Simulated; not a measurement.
Input file:

```yaml
crystal:
  lattice:
    - [2.6754450381, 1.5446689129, 4.7414820938]
    - [-2.6754450381, 1.5446689129, 4.7414820938]
    - [0.0, -3.0893378258, 4.7414820938]
  atoms:
    - { symbol: Zn, position: [0.284072, 0.284072, 0.284072] }
    - { symbol: Zn, position: [0.784072, 0.784072, 0.784072] }
    - { symbol: Sn, position: [0.001844, 0.001844, 0.001844] }
    - { symbol: Sn, position: [0.501844, 0.501844, 0.501844] }
    - { symbol: O, position: [0.892769, 0.212808, 0.607106] }
    - { symbol: O, position: [0.607106, 0.892769, 0.212808] }
    - { symbol: O, position: [0.212808, 0.607106, 0.892769] }
    - { symbol: O, position: [0.107106, 0.712808, 0.392769] }
    - { symbol: O, position: [0.712808, 0.392769, 0.107106] }
    - { symbol: O, position: [0.392769, 0.107106, 0.712808] }
basis:
  ecutwfc: 420
kpoints:
  mp_grid: { grid: [6, 6, 6] }
hamiltonian:
  xc: pbe
scf:
  occupations: { method: gaussian, width: 0.1 }
output:
  forces: true
  stress: true
  eigenvalues: true
```

Run as
```bash
dft run input.yaml --threads 2 --pin off --max-ram 5120MiB --backend cpu --events-out ev --progress --plain --runs-dir out
```

All numbers below come from an electronic-structure code, DFT PBE, scalar-relativistic, plane waves, PAW.

From the run's log, abridged (iterations and final results):

```
SCF iter   1: F=—  HF=-22091.227756 eV  |F-HF|=—  |Δ(HF+E_count)|=         —  Δρ=1.52e-3  dr2=1.55e-3  ethr=1.77e-3  ⟨swp⟩=6.1  Hψ=7040  notcnv=0  defer=30
SCF iter   2: F=—  HF=-22091.230371 eV  |F-HF|=—  |Δ(HF+E_count)|=   2.61e-3  Δρ=7.10e-4  dr2=3.70e-4  ethr=1.77e-6  ⟨swp⟩=2.1  Hψ=3426  notcnv=0  defer=37
SCF iter   3: F=—  HF=-22091.230685 eV  |F-HF|=—  |Δ(HF+E_count)|=   3.14e-4  Δρ=2.45e-4  dr2=7.11e-5  ethr=4.21e-7  ⟨swp⟩=2.0  Hψ=2446  notcnv=0  defer=17
automatic band count: iteration 3 solves 53 bands in place of 54: the levels show a gap, and the empty bands left out lie too high to hold charge; the band table lists the bands solved (type scf.n_extra_bands for more)
SCF iter   4: F=—  HF=-22091.230710 eV  |F-HF|=—  |Δ(HF+E_count)|=   2.53e-5  Δρ=1.15e-4  dr2=6.87e-6  ethr=8.08e-8  ⟨swp⟩=2.0  Hψ=2480  notcnv=0  defer=17
SCF iter   5: F=—  HF=-22091.230708 eV  |F-HF|=—  |Δ(HF+E_count)|=   2.11e-6  Δρ=3.46e-5  dr2=1.01e-6  ethr=7.81e-9  ⟨swp⟩=2.0  Hψ=2472  notcnv=0  defer=17
SCF iter   6: F=—  HF=-22091.230709 eV  |F-HF|=—  |Δ(HF+E_count)|=   5.53e-7  Δρ=1.14e-5  dr2=1.13e-7  ethr=1.14e-9  ⟨swp⟩=2.0  Hψ=2456  notcnv=0  defer=17
SCF iter   7: F=-22091.230709 eV  HF=-22091.230709 eV  |F-HF|=1.68e-9  |Δ(HF+E_count)|=   7.85e-8  Δρ=3.32e-6  dr2=1.08e-8  ethr=1.14e-10  ⟨swp⟩=10.2  Hψ=6846  notcnv=0
SCF 1 converged in 7 iterations: F = -22091.230709 eV  dr2 = 1.08e-8
SCF converged after 7 iterations
Free energy (F): -22091.230709 eV
Harris-Foulkes:  -22091.230709 eV  (|F-HF|=1.68e-9)
Internal energy: -22091.230709 eV  (E = F + TS)
E sigma→0 (E₀):  -22091.230709 eV
Fermi energy:    9.104307 eV
--- Per-component energies (eV) ---
  E_band       = -23.405359
  E_kinetic    = 1687.713917
  E_local      = -6573.070222  (includes V_loc(G=0)·N_el)
  E_nonlocal   = 1471.176998
  E_hartree    = 3007.127950
  E_xc         = -1472.740744
  E_vxc        = -850.940062  (∫ρ·V_xc dr)
  E_paw        = -12910.621881  (= ΣΔE_a)
  E_vpaw       = -1772.551490  (= ΣTr[D̂ρ^β])
  E_aug_tail   = 0.013809  (compensation charges beyond the density's cutoff)
  E_ewald      = -7300.830536
  E_smearing   =  0.000000  (= −TS)
--- Forces (eV/Å), atoms counted from 1 ---
  atom   1  Zn     0.00000000     0.00000000    -0.03415998
  atom   2  Zn     0.00000000     0.00000000    -0.03415998
  atom   3  Sn     0.00000000     0.00000000     0.00929637
  atom   4  Sn     0.00000000     0.00000000     0.00929637
  atom   5  O      0.00803810     0.03165191     0.00828247
  atom   6  O     -0.03143041    -0.00886476     0.00828247
  atom   7  O      0.02339231    -0.02278716     0.00828247
  atom   8  O     -0.02339231    -0.02278716     0.00828247
  atom   9  O     -0.00803810     0.03165191     0.00828247
  atom  10  O      0.03143041    -0.00886476     0.00828247
--- Stress (GPa, compression-positive) ---
       -0.874006       0.000000       0.000000
        0.000000      -0.874006       0.000000
        0.000000       0.000000      -0.531758
  P = ⅓ Tr σ = -0.7599 GPa (-7.599 kbar)
--- Band table (eV; the first three rows and the last of 32) ---
  k-point 0: bands = ["-12.0363", "-12.0363", "-11.4855", "-11.4855", "-11.3967", "-11.3676", "-11.3676", "-11.3257", "-11.3048", "-11.3048", "-9.7336", "-8.1218", "-8.1021", "-8.1021", "-6.8758", "-6.8758", "0.5205", "3.1454", "3.1454", "3.8077", "3.8077", "3.8494", "3.9193", "4.3627", "4.3627", "4.4256", "4.4256", "4.4448", "4.6516", "4.7157", "4.7157", "5.2809", "5.6175", "5.7808", "5.7808", "7.4254", "7.4254", "7.8047", "7.8047", "8.0493", "8.0644", "8.0644", "8.5653", "8.5653", "9.6349", "14.1170", "14.5335", "15.9154", "16.7756", "16.7756", "17.1886", "18.1228", "19.1982"]
  k-point 1: bands = ["-12.0075", "-12.0070", "-11.5379", "-11.5323", "-11.3841", "-11.3637", "-11.3614", "-11.3285", "-11.3104", "-11.3094", "-9.6337", "-8.2212", "-8.0320", "-8.0272", "-6.9828", "-6.9552", "0.6658", "2.8362", "3.2403", "3.7867", "3.7910", "3.8594", "3.9114", "4.1637", "4.2130", "4.3907", "4.4778", "4.4909", "4.6720", "4.8991", "4.9844", "5.5036", "5.6811", "6.0529", "6.2209", "6.8116", "7.2784", "7.3676", "7.7082", "7.8535", "8.0509", "8.1653", "8.4234", "8.5203", "10.4757", "14.3025", "14.3964", "15.5635", "16.4355", "17.0055", "17.6193", "17.9445", "19.0115"]
  k-point 2: bands = ["-11.9238", "-11.9232", "-11.6570", "-11.6507", "-11.3670", "-11.3532", "-11.3499", "-11.3365", "-11.3226", "-11.3198", "-9.3512", "-8.5296", "-7.8394", "-7.7935", "-7.2457", "-7.1735", "1.0678", "2.2342", "3.5059", "3.6776", "3.6980", "3.8493", "3.9529", "4.1986", "4.2280", "4.3659", "4.5048", "4.5393", "4.7208", "4.9066", "5.2963", "5.7240", "5.8668", "6.2777", "6.5564", "6.6525", "6.9387", "7.0743", "7.5224", "7.5705", "7.9599", "8.0583", "8.3184", "8.4227", "11.7468", "13.8142", "14.3398", "15.4317", "16.2738", "16.9874", "17.7701", "18.2415", "18.8775"]
  k-point 31: bands = ["-11.7904", "-11.7904", "-11.7904", "-11.7904", "-11.3655", "-11.3655", "-11.3349", "-11.3349", "-11.3349", "-11.3349", "-9.0108", "-9.0108", "-7.4900", "-7.4900", "-7.4900", "-7.4900", "2.0685", "2.0685", "3.7817", "3.7817", "3.7817", "3.7817", "3.9729", "3.9729", "4.2338", "4.2338", "4.2338", "4.2338", "5.4097", "5.4097", "5.4097", "5.4097", "5.4456", "5.4456", "6.2569", "6.2569", "7.1359", "7.1359", "7.1359", "7.1359", "8.3036", "8.3036", "8.3036", "8.3036", "12.6654", "12.6654", "15.4735", "15.4735", "16.9861", "16.9861", "18.2430", "18.2430", "18.2430"]
```

Self-consistency was reached.

Time: 8.6 s on 2 threads of Intel(R) Xeon(R) Platinum 8375C CPU @ 2.90GHz (Ice Lake), on a shared host, peak memory 0.53 GiB.

The k mesh is coarse.